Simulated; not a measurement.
Set up this calculation, as the native input.

| Property | Result |
| --- | --- |
| Task | relaxation of cell and atoms |
| Functional | PBEsol |
| Potentials or basis | all-electron LAPW, scalar-relativistic |
| Basis error allowed | 0.001 eV/atom |
| k mesh | 10 × 10 × 6 |
| Occupations | fermi-dirac, width 0.05 eV |
| Spin | no spin polarisation |
| Target pressure | 5 GPa |

The system is TiAu.

```
Au Ti
1.0
     2.98648    0.00000    0.00000
    -1.49324    2.58636    0.00000
     0.00000    0.00000    4.55402
Au Ti
1 1
Direct
  0.33333 0.66667 0.50000
  0.00000 0.00000 0.00000
```

Measurements of this composition are mostly on another form, of space group No. 51.

The input as run:

input.yaml

```yaml
crystal:
  lattice:
    - [2.9864759274, 0.0, 0.0]
    - [-1.4932379637, 2.5863640209, 0.0]
    - [0.0, 0.0, 4.554018]
  atoms:
    - { symbol: Au, position: [0.3333333333, 0.6666666667, 0.5] }
    - { symbol: Ti, position: [0.0, 0.0, 0.0] }
kpoints:
  mp_grid: { grid: [10, 10, 6] }
scf:
  occupations: { method: fermi_dirac, width: 0.05 }
hamiltonian:
  xc: pbesol
  pseudopotentials: { kind: all_electron, lapw: { basis_error: 0.001 } }
output:
  forces: true
  stress: true
relax:
  f_tol: 0.005
  max_steps: 60
  cell: { p_target: 5 }
```

Potentials or basis: all-electron LAPW, scalar-relativistic.

Launch:

```bash
$ dft run input.yaml --threads 1 --pin off --max-ram 3072MiB --backend cpu --events-out ev --progress --plain --runs-dir out
```

Results of the run:

```json
{
  "Relaxed volume": "15.97 Å³/atom",
  "Relaxed cell": "a = 2.842 Å, b = 2.842 Å, c = 4.568 Å, α = 90.00°, β = 90.00°, γ = 120.00°",
  "Space group after relaxing (to 0.05 Å)": "P-6m2 (No. 187)",
  "Energy change on relaxing (the enthalpy is what falls)": "-17.5 meV/atom",
  "Ionic steps": "8",
  "Pressure after relaxing": "5.0 GPa"
}
```

It took 5.1 min on 1 thread of Intel(R) Xeon(R) Processor @ 2.50GHz (Skylake/Cascade Lake) (shared host), peak memory 0.4 GiB.
